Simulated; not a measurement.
# TaAl3: the cost of one run

Program: an electronic-structure code. Level of theory: DFT LDA, scalar-relativistic. These are calculated values, not measurements.

## Step 1: The system as given

It takes space group I4/mmm (No. 139, tetragonal). Conventional cell: a = 3.841 Å, b = 3.841 Å, c = 8.540 Å, α = 90.00°, β = 90.00°, γ = 90.00°. Ta (site symmetry 4/mmm) is surrounded by 12 Al at 2.72 to 2.87 Å. Al (site symmetry 4/mmm) has 4 Ta at 2.72 Å and 8 Al at 2.87 Å in its first shell of neighbours. Al (site symmetry -4m2) has 8 Al at 2.72 to 2.87 Å and 4 Ta at 2.87 Å in its first shell of neighbours.

Structure file:

```xyz
4
Lattice="-1.9206 1.9206 4.2701 1.9206 -1.9206 4.2701 1.9206 1.9206 -4.2701" Properties=species:S:1:pos:R:3 pbc="T T T"
Ta    0.0000    0.0000    4.2701
Al    0.0000    0.0000    0.0000
Al    0.0000    1.9206    2.1351
Al    1.9206    0.0000    2.1351
```

Atoms are numbered in the order of the input: Ta1, Al2, Al3, Al4.

## Step 2: Volume × 0.94, LAPW

input.yaml reads:

```yaml
crystal:
  lattice:
    - [-1.8813930804, 1.8813930804, 4.1829306428]
    - [1.8813930804, -1.8813930804, 4.1829306428]
    - [1.8813930804, 1.8813930804, -4.1829306428]
  atoms:
    - { symbol: Ta, position: [0.5, 0.5, 0.0] }
    - { symbol: Al, position: [0.0, 0.0, 0.0] }
    - { symbol: Al, position: [0.75, 0.25, 0.5] }
    - { symbol: Al, position: [0.25, 0.75, 0.5] }
kpoints:
  mp_grid: { grid: [15, 15, 15] }
  band_path:
    path:
      - [0.0, 0.0, 0.0]
      - [0.0, 0.0, 0.5]
      - [0.25, 0.25, 0.25]
      - [0.0, 0.5, 0.0]
      - [0.0, 0.0, 0.0]
      - [0.5, 0.5, -0.5]
      - [0.3005752183, 0.6994247817, -0.3005752183]
      - [-0.3005752183, 0.3005752183, 0.3005752183]
      - [0.0, 0.0, 0.0]
    npoints: 5
scf:
  occupations: { method: fermi_dirac, width: 0.05 }
hamiltonian:
  xc: lda
  pseudopotentials: { kind: all_electron, lapw: { basis_error: 0.001 } }
output:
  forces: true
  stress: true
  eigenvalues: true
```

Launch:

```console
> dft run input.yaml --threads 1 --pin off --max-ram 4096MiB --backend cpu --events-out ev --progress --plain --runs-dir out
```

Q: Estimate wall time and peak memory on 1 thread of Arm Neoverse V2, shared host.

About 2.9 min, with a peak of 1.4 GiB.
